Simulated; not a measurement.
Crystal: ScS.

```
Sc S
1.0
     0.00000    2.58300    2.58300
     2.58300    0.00000    2.58300
     2.58300    2.58300    0.00000
Sc S
1 1
Direct
  0.50000 0.50000 0.50000
  0.00000 0.00000 0.00000
```

| Item | Value |
| --- | --- |
| Program | unnamed code |
| Task | relaxation of cell and atoms |
| Functional | revPBE |
| Potentials or basis | all-electron LAPW, scalar-relativistic |
| Basis error allowed | 0.001 eV/atom |
| k mesh | 9 × 9 × 9 |
| Occupations | fermi-dirac, width 0.05 eV |
| Spin | no spin polarisation |

At the start: volume 17.23 Å³/atom.

**Question.** Where does the relaxation end?

**Answer.** Over 4 steps the energy falls by 14.0 meV/atom and the volume is 18.13 Å³/atom (+5.2 %); space group Fm-3m (No. 225, to 0.05 Å).

Step by step:
| step | energy change (eV) | largest force (eV/Å) | volume (Å³) |
| --- | --- | --- | --- |
| 1 | 0.0000 | 0.0000 | 34.47 |
| 2 | -0.0280 | 0.0000 | 36.34 |
| 3 | -0.0281 | 0.0000 | 36.26 |
| 4 | -0.0281 | 0.0000 | 36.26 |

Final structure:
```xyz
2
Lattice="0.0000 2.6271 2.6271 2.6271 0.0000 2.6271 2.6271 2.6271 0.0000" Properties=species:S:1:pos:R:3 pbc="T T T"
Sc    2.6271    2.6271    2.6271
S     0.0000    0.0000    0.0000
```

Time and hardware: the revPBE cell relaxation behind this (2 atoms in its input) took 15 s on one thread of Arm Neoverse V1, with a peak memory of 0.28 GiB. Launch command: `dft run input.yaml --threads 1 --pin off --max-ram 3072MiB --backend cpu --events-out ev --progress --plain --runs-dir out`. The host was shared with other jobs. The program was a development build.
